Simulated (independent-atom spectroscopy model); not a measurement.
# CsICl2: spectra and optical constants from atomic data

Aim: from the formula and density of CsICl2, work out its attenuation of X-rays, its photoelectron survey, its core-loss edges and its fluorescence spectrum.

Method: independent atoms, textbook formulas over atomic cross sections; no chemical shifts or fine structure; level and line energies, yields and scattering factors come from tables; computed with independent-atom spectroscopy model, version 2.

## 1. Composition and density

| Item | Value |
| --- | --- |
| formula | CsICl2 |
| density | 3.773 g/cm³ (from a DFT-relaxed cell) |
| molar mass | 330.71 g/mol |
| atoms per volume | 27.5 per nm³ |

| element | atoms (%) | mass (%) |
| --- | --- | --- |
| Cs | 25.0 | 40.2 |
| I | 25.0 | 38.4 |
| Cl | 50.0 | 21.4 |

## 2. Mass attenuation

Model: mass attenuation by the mixture rule over the Elam, Ravel and Sieber tables (photoabsorption, coherent and incoherent scattering); narrow-beam half-value layer.

Given to the script:

```json
{
  "elements": ["Cs", "I", "Cl"],
  "counts": [1, 1, 2],
  "density": 3.773,
  "photon_energy": [8.048, 17.48, 30, 97.4, 150, 250.0, 300, 356, 661.7]
}
```

Units: density in g/cm³, photon_energy in keV.

Values from the result record (blanks as "-"):

```text
{
  "status": "converged",
  "mass_attenuation [cm^2/g]": [260.18, 32.717, 7.627, 1.7589, 0.60452, 0.2179, 0.16541, 0.13312, 0.076907],
  "half_value_layer [mm]": [0.0070609, 0.056151, 0.24087, 1.0445, 3.039, 8.4312, 11.107, 13.8, 23.888],
  "photo_share [%]": [98.851, 95.708, 90.29, 88.027, 74.875, 48.761, 38.751, 30.272, 11.058],
  "coherent_share [%]": [1.1267, 4.0154, 8.3002, 5.4079, 7.2926, 7.883, 7.3486, 6.5792, 3.4135],
  "incoherent_share [%]": [0.022827, 0.2767, 1.4093, 6.5656, 17.832, 43.356, 53.9, 63.148, 85.528]
}
```

Linear coefficient and transmission through 1 mm:

| energy (keV) | μ/ρ (cm²/g) | μ (1/cm) | half-value layer (mm) | through 1 mm |
| --- | --- | --- | --- | --- |
| 8.048 | 260 | 982 | 0.00706 | < 1e-13 |
| 17.48 | 32.7 | 123 | 0.0562 | 4.4e-06 |
| 30.00 | 7.63 | 28.8 | 0.241 | 0.056 |
| 97.40 | 1.76 | 6.64 | 1.04 | 0.51 |
| 150.0 | 0.605 | 2.28 | 3.04 | 0.80 |
| 250.0 | 0.218 | 0.822 | 8.43 | 0.92 |
| 300.0 | 0.165 | 0.624 | 11.1 | 0.94 |
| 356.0 | 0.133 | 0.502 | 13.8 | 0.95 |
| 661.7 | 0.0769 | 0.290 | 23.9 | 0.97 |

## 3. XPS survey

Model: photoelectron survey: area = atoms x Dirac-Hartree-Slater cross section x dipole angular factor (unpolarised) x TPP-2M path with the stated gap; tabulated elemental binding energies, no chemical shifts, flat transmission; full shells over 14 eV, above 150 eV kinetic energy and 1 percent.

Given to the script:

```json
{
  "elements": ["Cs", "I", "Cl"],
  "counts": [1, 1, 2],
  "density": 3.773,
  "photon_energy": 1253.6,
  "source_analyser_angle": 60,
  "valence_electrons": 22,
  "tpp_gap_parameter": 0.0
}
```

Units: density in g/cm³, photon_energy in eV, source_analyser_angle in degrees, tpp_gap_parameter in eV.

Values from the result record (blanks as "-"):

```text
{
  "status": "converged",
  "peak_element": ["Cs", "Cl", "Cs", "I", "I", "Cs", "Cs", "I", "Cs", "Cs", "I", "Cl", "Cl", "Cs", "Cl", "I", "I", "Cs", "Cs", "I", "I", "Cs", "Cs", "I"],
  "peak_orbital": ["5p1/2", "3s", "5s", "4d5/2", "4d3/2", "4d5/2", "4d3/2", "4p", "4p3/2", "4p1/2", "4s", "2p3/2", "2p1/2", "4s", "2s", "3d5/2", "3d3/2", "3d5/2", "3d3/2", "3p3/2", "3p1/2", "3p3/2", "3p1/2", "3s"],
  "peak_binding [eV]": [14.2, 18.0, 22.7, 48.9, 50.6, 77.5, 79.8, 123.0, 161.3, 172.4, 186.0, 200.0, 202.0, 232.3, 270.0, 619.3, 630.8, 726.6, 740.5, 875.0, 931.0, 1003.0, 1071.0, 1072.0],
  "peak_area [% of strongest]": [1.2254, 2.8632, 1.345, 19.08, 13.204, 23.687, 16.359, 22.453, 16.785, 8.0448, 6.2053, 23.282, 11.895, 6.7336, 22.24, 96.204, 65.256, 100.0, 67.301, 30.462, 12.526, 24.684, 9.0727, 6.5594]
}
```

With kinetic energies (work function left out):

| peak | binding (eV) | kinetic (eV) | area (%) |
| --- | --- | --- | --- |
| Cs 5p1/2 | 14.2 | 1239.4 | 1.23 |
| Cl 3s | 18.0 | 1235.6 | 2.86 |
| Cs 5s | 22.7 | 1230.9 | 1.35 |
| I 4d5/2 | 48.9 | 1204.7 | 19.1 |
| I 4d3/2 | 50.6 | 1203.0 | 13.2 |
| Cs 4d5/2 | 77.5 | 1176.1 | 23.7 |
| Cs 4d3/2 | 79.8 | 1173.8 | 16.4 |
| I 4p | 123.0 | 1130.6 | 22.5 |
| Cs 4p3/2 | 161.3 | 1092.3 | 16.8 |
| Cs 4p1/2 | 172.4 | 1081.2 | 8.04 |
| I 4s | 186.0 | 1067.6 | 6.21 |
| Cl 2p3/2 | 200.0 | 1053.6 | 23.3 |
| Cl 2p1/2 | 202.0 | 1051.6 | 11.9 |
| Cs 4s | 232.3 | 1021.3 | 6.73 |
| Cl 2s | 270.0 | 983.6 | 22.2 |
| I 3d5/2 | 619.3 | 634.3 | 96.2 |
| I 3d3/2 | 630.8 | 622.8 | 65.3 |
| Cs 3d5/2 | 726.6 | 527.0 | 100 |
| Cs 3d3/2 | 740.5 | 513.1 | 67.3 |
| I 3p3/2 | 875.0 | 378.6 | 30.5 |
| I 3p1/2 | 931.0 | 322.6 | 12.5 |
| Cs 3p3/2 | 1003.0 | 250.6 | 24.7 |
| Cs 3p1/2 | 1071.0 | 182.6 | 9.07 |
| I 3s | 1072.0 | 181.6 | 6.56 |

Spectrum (XPS); heights are relative areas.

```
Cs 5p1/2 14.20      1.23 
   Cl 3s 18.00      2.86 #
   Cs 5s 22.70      1.35 
 I 4d5/2 48.90      19.1 ######
 I 4d3/2 50.60      13.2 ####
Cs 4d5/2 77.50      23.7 ########
Cs 4d3/2 79.80      16.4 #####
    I 4p 123.0      22.5 #######
Cs 4p3/2 161.3      16.8 #####
Cs 4p1/2 172.4      8.04 ###
    I 4s 186.0      6.21 ##
Cl 2p3/2 200.0      23.3 #######
Cl 2p1/2 202.0      11.9 ####
   Cs 4s 232.3      6.73 ##
   Cl 2s 270.0      22.2 #######
 I 3d5/2 619.3      96.2 ###############################
 I 3d3/2 630.8      65.3 #####################
Cs 3d5/2 726.6       100 ################################
Cs 3d3/2 740.5      67.3 ######################
 I 3p3/2 875.0      30.5 ##########
 I 3p1/2 931.0      12.5 ####
 Cs 3p3/2 1003      24.7 ########
 Cs 3p1/2 1071      9.07 ###
     I 3s 1072      6.56 ##
```
(% of the strongest)

## 4. Energy-loss signals

Model: core-loss signal of a thin specimen = atoms x partial cross section (first Born, Dirac-Hartree-Slater continuum), each subshell from its own tabulated edge; single scattering, no white lines; K, p, d and f edges from 35 to 3200 eV, the lower partner alone where a pair is split widely.

Given to the script:

```json
{
  "elements": ["Cs", "I", "Cl"],
  "counts": [1, 1, 2],
  "density": 3.773,
  "beam_energy": 100,
  "collection_angle": 10,
  "window": 100
}
```

Units: density in g/cm³, beam_energy in keV, collection_angle in mrad, window in eV.

Values from the result record (blanks as "-"):

```text
{
  "status": "converged",
  "edge_element": ["I", "Cs", "I", "Cs", "Cl", "I", "Cs", "I", "Cs"],
  "edge_name": ["N45", "N45", "N23", "N23", "L23", "M45", "M45", "M3", "M3"],
  "edge_energy [eV]": [48.9, 77.5, 123.0, 161.3, 200.0, 619.3, 726.6, 875.0, 1003.0],
  "edge_cross_section [b]": [748020.0, 393720.0, 12375.0, 8406.3, 39810.0, 8659.8, 6641.8, 393.55, 283.83],
  "edge_signal [% of strongest]": [100.0, 52.635, 1.6544, 1.1238, 10.644, 1.1577, 0.88792, 0.052613, 0.037945]
}
```

Spectrum (EELS); heights are relative areas.

```
 I N45 48.90       100 ################################
Cs N45 77.50      52.6 ##############################
 I N23 123.0      1.65 #################
Cs N23 161.3      1.12 ###############
Cl L23 200.0      10.6 ########################
 I M45 619.3      1.16 ###############
Cs M45 726.6     0.888 ##############
  I M3 875.0    0.0526 ####
  Cs M3 1003    0.0379 ###
```
(bars on a logarithmic scale, % of the strongest)

## 5. XRF spectrum

Model: primary fluorescence of a thick sample under monochromatic X-rays (Sherman equation, cascade cross sections of xraylib); no secondary enhancement or detector response; lines over 1 keV and 0.3 percent, close pairs merged; depth is the 1/e depth of the way in and out.

Given to the script:

```json
{
  "elements": ["Cs", "I", "Cl"],
  "counts": [1, 1, 2],
  "density": 3.773,
  "photon_energy": 30.0,
  "incidence_angle": 60,
  "take_off_angle": 40
}
```

Units: density in g/cm³, photon_energy in keV, incidence_angle in degrees, take_off_angle in degrees.

Values from the result record (blanks as "-"):

```text
{
  "status": "converged",
  "line_element": ["Cl", "Cl", "I", "I", "Cs", "I", "Cs", "I", "Cs", "I", "I", "I", "Cs", "Cs", "Cs", "I", "Cs", "I", "Cs", "Cs"],
  "line_name": ["Ka1+2", "Kb1+3", "Ll", "Ln", "Ll", "La1+2", "Ln", "Lb1", "La1+2", "Lb3+4", "Lb6", "Lb2+15", "Lb1", "Lb3+4", "Lb6", "Lg1", "Lb2+15", "Lg2+3", "Lg1", "Lg2+3"],
  "line_energy [keV]": [2.6219, 2.8156, 3.485, 3.78, 3.7948, 3.9365, 4.1423, 4.2208, 4.285, 4.2918, 4.3707, 4.5075, 4.6199, 4.6904, 4.7811, 4.8025, 4.9352, 5.0654, 5.2806, 5.5486],
  "line_intensity [% of strongest]": [15.85, 1.5213, 1.6604, 0.91612, 2.8069, 59.922, 1.562, 43.084, 100.0, 42.194, 0.63476, 11.845, 46.534, 40.653, 0.69887, 5.3246, 11.249, 5.2565, 5.7018, 6.9238],
  "line_depth [um]": [1.8703, 2.2239, 2.6108, 3.2173, 3.2498, 3.5711, 4.0698, 4.2694, 4.4363, 4.4543, 4.6645, 5.0415, 3.3852, 3.5026, 3.6567, 3.6936, 3.2785, 2.5793, 2.6705, 2.6629]
}
```

Spectrum (XRF); heights are relative areas.

```
 Cl Kα1+2 2.622      15.8 #####
 Cl Kβ1+3 2.816      1.52 
     I Lℓ 3.485      1.66 #
     I Lη 3.780     0.916 
    Cs Lℓ 3.795      2.81 #
  I Lα1+2 3.936      59.9 ###################
    Cs Lη 4.142      1.56 
    I Lβ1 4.221      43.1 ##############
 Cs Lα1+2 4.285       100 ################################
  I Lβ3+4 4.292      42.2 ##############
    I Lβ6 4.371     0.635 
 I Lβ2+15 4.508      11.8 ####
   Cs Lβ1 4.620      46.5 ###############
 Cs Lβ3+4 4.690      40.7 #############
   Cs Lβ6 4.781     0.699 
    I Lγ1 4.803      5.32 ##
Cs Lβ2+15 4.935      11.2 ####
  I Lγ2+3 5.065      5.26 ##
   Cs Lγ1 5.281      5.70 ##
 Cs Lγ2+3 5.549      6.92 ##
```
(% of the strongest)

## 6. Outcome

```
                               quantity                value
half-value layer at 8.048 and 661.7 keV  0.00706 and 23.9 mm
           strongest photoelectron peak   Cs 3d5/2, 726.6 eV
                    strongest loss edge      I N45, 48.90 eV
            strongest fluorescence line  Cs Lα1+2, 4.285 keV
                     depth of that line              4.44 μm
```

In words: Absorption leads at 250.0 keV and Compton scattering from 300.0 keV on. The strongest feature of the survey is Cs 3d5/2 at 726.6 eV. With 25 % of the atoms, Cs carries 45 % of the listed signal. I 3d5/2 follows closely at 96 %. Cs 3p1/2 and I 3s lie only 1.0 eV apart and may overlap. In the loss spectrum the strongest is I N45 at 48.90 eV; I gives 61 % of the summed signal with 25 % of the atoms. Giant resonances, which reshape such edges, are outside the model. The strongest feature of the fluorescence is Cs Lα1+2 at 4.285 keV. With 25 % of the atoms, Cs carries 53 % of the listed signal. I Lβ1 and Cs Lα1+2 lie only 64 eV apart and may overlap, as may others. Bonding is absent from the model, so shifts and fine structure near edges are missing.
